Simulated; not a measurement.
**NiPt: equation of state with PBE0**

The system is NiPt.

```
Pt Ni
1.0
     1.35360    0.78150    4.22965
    -1.35360    0.78150    4.22965
     0.00000   -1.56300    4.22965
Pt Ni
1 1
Direct
  0.50000 0.50000 0.50000
  0.00000 0.00000 0.00000
```

The cell comes from a database or a generator and needn't be the stable form of this composition.

| Property | Result |
| --- | --- |
| Program | unnamed code |
| Task | equation of state |
| Functional | PBE0 |
| Potentials or basis | built-in PAW |
| Cutoff | 420 eV |
| Density cutoff | 1680 eV |
| k mesh | 6 × 6 × 6 |
| Occupations | fermi-dirac, width 0.05 eV |
| Spin | collinear spin, ferromagnetic start |
| Starting moments | [0.0, 1.0] μB |

- Equilibrium volume: 13.53 Å³/atom
- Bulk modulus at fixed shape and positions: 221 GPa
- Pressure derivative of the bulk modulus: 4.9

Energy against volume, from the lowest point:
| volume (Å³/atom) | energy (meV/atom) |
| --- | --- |
| 12.617 | 47.81 |
| 12.886 | 22.54 |
| 13.154 | 6.91 |
| 13.423 | 0.00 |
| 13.691 | 0.78 |
| 13.960 | 8.41 |
| 14.228 | 22.09 |

All runs of the series together: 16 min on 2 threads of Intel(R) Xeon(R) Processor @ 2.70GHz, on a shared host.

Caveat: the k mesh is coarse (spacing up to 0.45 Å⁻¹), so the values aren't converged, least of all with exact exchange; the magnetic or orbital state may not be the lowest; the cell was scaled at fixed shape and fractional positions, which overstates the stiffness of a crystal with free parameters, most of all of layers and chains; the PAW data sets were made with another functional, which shifts forces and pressure a little. Spin-orbit coupling is left out, which matters for the levels of Pt.
